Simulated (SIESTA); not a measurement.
**TaCo in SIESTA: the effect of starting spin order**

TaCo:

```
Ta Co
1.0
     3.06840    0.00000    0.00000
     0.00000    3.06840    0.00000
     0.00000    0.00000    3.06840
Ta Co
1 1
Direct
  0.00000 0.00000 0.00000
  0.50000 0.50000 0.50000
```

The cell comes from a database or a generator and needn't be the stable form of this composition.

Alike in all runs:

| Quantity | Value |
| --- | --- |
| Program | SIESTA 5.4.2 |
| Task | single point |
| Functional | PBEsol |
| Potentials or basis | PseudoDojo 0.4 standard (PBEsol files) |
| Basis | DZP (energy shift 0.003 Ry; two zetas on semicore shells) |
| Grid cutoff | 800 Ry |
| Energy shift | 0.003 Ry |
| k mesh | 9 × 9 × 9 |
| Occupations | fermi-dirac, width 0.05 eV |

```tsv
starting spin order	spin	starting moments	energy over the lowest run (meV/atom)	final net moment (μB)	final largest site moment (μB)
nm	collinear spin, zero start	[0.0, 0.0] μB	?	?	?
fm	collinear spin, ferromagnetic start	[0.0, 2.0] μB	0.0	1.71	1.43
fm_larger	collinear spin, fm_larger start	[0.0, 3.5] μB	0.0	1.71	1.43
afm	collinear spin, ferromagnetic start	[0.0, 2.0] μB	0.0	1.71	1.43
```

Task: What does the run with starting spin order nm give?

Result: Energy over the lowest run 27.2 meV/atom; final net moment 0.00 μB; final largest site moment 0.00 μB.

Run times: 4 timed runs behind this (PBEsol single point; inputs of 2 atoms) took 1.8 to 3 min of wall time each, on one thread of Arm Neoverse V2. Launch command of the longest: `siesta < TaCo.fdf > TaCo.out 2>&1`. The hosts were shared with other jobs, which can slow a run.
